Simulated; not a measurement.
**Sensitivity of the gradients in Ti3PbO7 to the input**

Cell: a computed structure from the Materials Project (it need not be an observed phase).

```
Ti Pb O
1.0
     6.60951    0.00000    0.00000
     0.00000    3.81524    0.00000
    -1.52446    0.00000   10.65276
Ti Pb O
6 2 14
Cartesian
  2.2717 2.8614 9.5727
  2.8134 0.9538 1.0801
  3.7190 2.8614 6.0164
  1.3660 0.9538 4.6364
  0.6746 2.8614 6.9819
  4.4105 0.9538 3.6708
  -0.1988 2.8614 1.6010
  5.2838 0.9538 9.0517
  3.0250 2.8614 0.7841
  2.0601 0.9538 9.8687
  4.3352 2.8614 4.0772
  0.7498 0.9538 6.5756
  1.6240 2.8614 5.1030
  3.4611 0.9538 5.5498
  4.0643 2.8614 10.0578
  1.0207 0.9538 0.5950
  5.3549 2.8614 6.7020
  -0.2698 0.9538 3.9508
  2.6479 2.8614 7.6080
  2.4371 0.9538 3.0448
  0.3942 2.8614 8.7845
  4.6909 0.9538 1.8683
```

Atoms are numbered from 1 in the order listed; like atoms form one site, named after its first atom.

Reference run. Level of theory: DFT, PBE, plane waves and PAW (field gradients read without the response of the frozen cores, which leaves them typically 4 to 6 % off), scalar-relativistic, 420 eV cutoff, Γ-centred 4×6×2 k-points, Fermi–Dirac smearing 0.02 eV.

(1) The input is changed as follows: `scf.initial_density.chi_scale`: not typed → 0.3; `basis.ecutwfc`: not typed → 300 eV; `scf.lower_state_search`: not typed → off. What happens to V_zz (10²¹ V/m²) and η?

Results:

(1) 

```json
{"site": "Ti1", "atom": "1", "V_zz reference": "3.51", "η reference": "0.99", "V_zz changed": "3.53", "η changed": "0.93"}
{"site": "Ti3", "atom": "3", "V_zz reference": "-1.90", "η reference": "0.71", "V_zz changed": "-1.89", "η changed": "0.74"}
{"site": "Ti5", "atom": "5", "V_zz reference": "2.72", "η reference": "0.58", "V_zz changed": "2.75", "η changed": "0.54"}
{"site": "Pb", "atom": "7", "V_zz reference": "13.74", "η reference": "0.82", "V_zz changed": "13.49", "η changed": "0.78"}
{"site": "O9", "atom": "9", "V_zz reference": "-3.03", "η reference": "0.35", "V_zz changed": "-2.89", "η changed": "0.37"}
{"site": "O11", "atom": "11", "V_zz reference": "-2.74", "η reference": "0.82", "V_zz changed": "-2.60", "η changed": "0.84"}
{"site": "O13", "atom": "13", "V_zz reference": "2.17", "η reference": "0.10", "V_zz changed": "2.10", "η changed": "0.11"}
{"site": "O15", "atom": "15", "V_zz reference": "2.16", "η reference": "0.56", "V_zz changed": "2.10", "η changed": "0.57"}
{"site": "O17", "atom": "17", "V_zz reference": "0.78", "η reference": "0.49", "V_zz changed": "0.70", "η changed": "0.56"}
{"site": "O19", "atom": "19", "V_zz reference": "1.24", "η reference": "0.25", "V_zz changed": "1.18", "η changed": "0.28"}
{"site": "O21", "atom": "21", "V_zz reference": "-2.17", "η reference": "0.16", "V_zz changed": "-2.07", "η changed": "0.18"}
```

The largest change of V_zz is on Pb, from 13.74 to 13.49. In per cent, |V_zz| changes by 0 to +1 on Ti, -2 on Pb, -11 to -3 on O (all sites that start above 0.5). At these positions the changed run has forces up to 0.3 eV/Å, so its atoms aren't at their own equilibrium. SCF iterations: 10 and 12. New warnings: cutoff below recommended. In the changed run the cutoff of 300 eV lies below the one recommended for these PAW files, so its values aren't converged ones.

On the reference run: Spin–orbit coupling is left out, which by the program's warning shifts gradients at and beside heavy atoms such as Pb by some per cent, and by up to a factor of two.

Of two timed runs behind this (inputs of 22 atoms), the shorter took 28 s of wall time and the longer 31 s, on one thread of Intel Xeon 6975P-C (Granite Rapids). Launch command: `dft run input.yaml --threads 1 --pin off --max-ram 3072MiB --backend cpu --events-out ev --progress --plain --runs-dir out`. The hosts were shared, and the program was a development build.
